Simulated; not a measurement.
LaNbO4 (I4_1/a) from a database structure: a single-point calculation (PBE+SOC). Cell and atoms come from a relaxation with r2SCAN.

```yaml
crystal:
  lattice:
    - [-2.7031267676, 2.7031267676, 5.8122427459]
    - [2.7031267676, -2.7031267676, 5.8122427459]
    - [2.7031267676, 2.7031267676, -5.8122427459]
  atoms:
    - { symbol: La, position: [0.0, 0.0, 0.0] }
    - { symbol: La, position: [0.75, 0.25, 0.5] }
    - { symbol: Nb, position: [0.5, 0.5, 0.0] }
    - { symbol: Nb, position: [0.25, 0.75, 0.5] }
    - { symbol: O, position: [0.6573453681, 0.5750246112, 0.4042432307] }
    - { symbol: O, position: [0.3250246112, 0.4207813804, 0.417679243] }
    - { symbol: O, position: [1.0031021374, 0.9073453681, 0.582320757] }
    - { symbol: O, position: [0.1707813804, 0.2531021374, 0.5957567693] }
    - { symbol: O, position: [0.5792186196, -0.0031021374, 0.9042432307] }
    - { symbol: O, position: [0.7468978626, 0.3426546319, 0.917679243] }
    - { symbol: O, position: [0.4249753888, 0.8292186196, 0.082320757] }
    - { symbol: O, position: [0.0926546319, 0.6749753888, 0.0957567693] }
kpoints:
  mp_grid: { grid: [6, 6, 6] }
  band_path:
    path:
      - [0.0, 0.0, 0.0]
      - [0.0, 0.0, 0.5]
      - [0.25, 0.25, 0.25]
      - [0.0, 0.5, 0.0]
      - [0.5, 0.5, -0.5]
      - [0.3040736078, 0.6959263922, -0.3040736078]
      - [-0.3040736078, 0.3040736078, 0.3040736078]
      - [-0.1081472156, 0.1081472156, 0.5]
      - [0.5, 0.5, -0.1081472156]
      - [0.375, 0.375, -0.375]
      - [-0.0625, 0.052083, 0.458333]
    npoints: 1
hamiltonian:
  xc: pbe
scf:
  occupations: { method: fixed }
  n_extra_bands: 14
magnetization:
  noncollinear: true
  spin_orbit: true
output:
  forces: true
  stress: true
  eigenvalues: true
```

In the abridged output below, numbers in square brackets stand for lines, or ends of lines, that were taken out.
```
Pseudopotential: La, paw_fr, valence charge 11, recommended cutoff 420 eV (normal)
Pseudopotential: Nb, paw_fr, valence charge 13, recommended cutoff 420 eV (normal)
Pseudopotential: O, paw_fr, valence charge 6, recommended cutoff 420 eV (normal)
Functional definition: PBE
Crystal: 12 atoms, lattice volume = 169.878 Å³
Basis set: ecut = 420 eV, 3315 PW (Γ)
Bands: 110, of which v1, the nominal top of the filled ones, is band 96 counted from 1 (95 counted from 0)
Symmetry: 8 space group operations + 8 with time reversal
Magnetic group: BNS 88.82 (UNI 742)
k-points: 36 of 216
SCF 1 converged in 10 iterations: F = -26174.977432 eV  dr2 = 9.85e-9
SCF converged after 10 iterations
Magnetization: |M| = 0.0000 μB,  M = (+0.0000, +0.0000, +0.0000) μB
Free energy (F): -26174.977432 eV
[1]
--- Forces (eV/Å), atoms counted from 1 ---
  atom   1  La      0.00000      0.00000      0.00000
  atom   2  La      0.00000      0.00000      0.00000
  atom   3  Nb      0.00000      0.00000      0.00000
  atom   4  Nb      0.00000      0.00000      0.00000
  atom   5  O       0.08748      0.18101    -0.10405
  atom   6  O     -0.18101      0.08748    -0.10405
  atom   7  O       0.18101    -0.08748    -0.10405
  atom   8  O     -0.08748    -0.18101    -0.10405
  atom   9  O       0.08748      0.18101      0.10405
  atom  10  O     -0.18101      0.08748      0.10405
  atom  11  O       0.18101    -0.08748      0.10405
  atom  12  O     -0.08748    -0.18101      0.10405
--- Stress (GPa, compression-positive) ---
[2]
--- Band table (eV; the first three rows and the last of 36) ---
[3]
```

The rows of the band table are 0: (0, 0, 0) = Γ, 1: (0, 0, 1/6), 2: (0, 0, 1/3), 35: (-1/2, -1/2, -1/2) = M.

Question: What stood in the gaps? They hold the stress, the Fermi energy and the band table.

Answer:
```
[1]
Fermi energy:    8.572355 eV
[2]
        2.785780       0.000000       0.000000
        0.000000       2.785780       0.000000
        0.000000       0.000000       2.708900
  P = ⅓ Tr σ = 2.7602 GPa (27.602 kbar)
[3]
  k-point 0: bands = […, 8.0341, 8.0341, 8.1320, 8.1320, 8.5368, 8.5368, 8.5482, 8.5482, 13.0680, 13.0680, 13.0987, 13.0987, 13.2770, 13.2770, …]
  k-point 1: bands = […, 8.1513, 8.1513, 8.2326, 8.2326, 8.3246, 8.3246, 8.4519, 8.4519, 12.9994, 12.9994, 13.0523, 13.0523, 13.2978, 13.2978, …]
  k-point 2: bands = […, 7.9083, 7.9083, 7.9830, 7.9830, 8.3336, 8.3336, 8.4218, 8.4218, 12.8536, 12.8536, 12.9041, 12.9041, 13.2961, 13.2961, …]
  k-point 35: bands = […, 8.1357, 8.1357, 8.1357, 8.1357, 8.5693, 8.5693, 8.5693, 8.5693, 12.8575, 12.8575, 12.8575, 12.8575, 13.3065, 13.3065, …]
```
The trailing digits, and the zero of the energies, depend on the potentials and thresholds.

The PBE+SOC gap is indirect, 4.20 eV (Γ–M (0.75 of the way from Γ) to k = (-0.062, 0.052, 0.458)), below the direct gap of 4.29 eV at M. The gap is the least over the mesh and the extra points. The mean pressure at these positions is +2.76 GPa, compression counted positive. The largest force is 0.23 eV/Å.

It took 12 s on 1 × NVIDIA H100 80GB HBM3 with 2 threads of AMD EPYC 7R13 Processor (Zen 3) (shared host), load about 5.3 per core; peak host memory 1.4 GiB.

(Simulation; no magnetic order is allowed.)
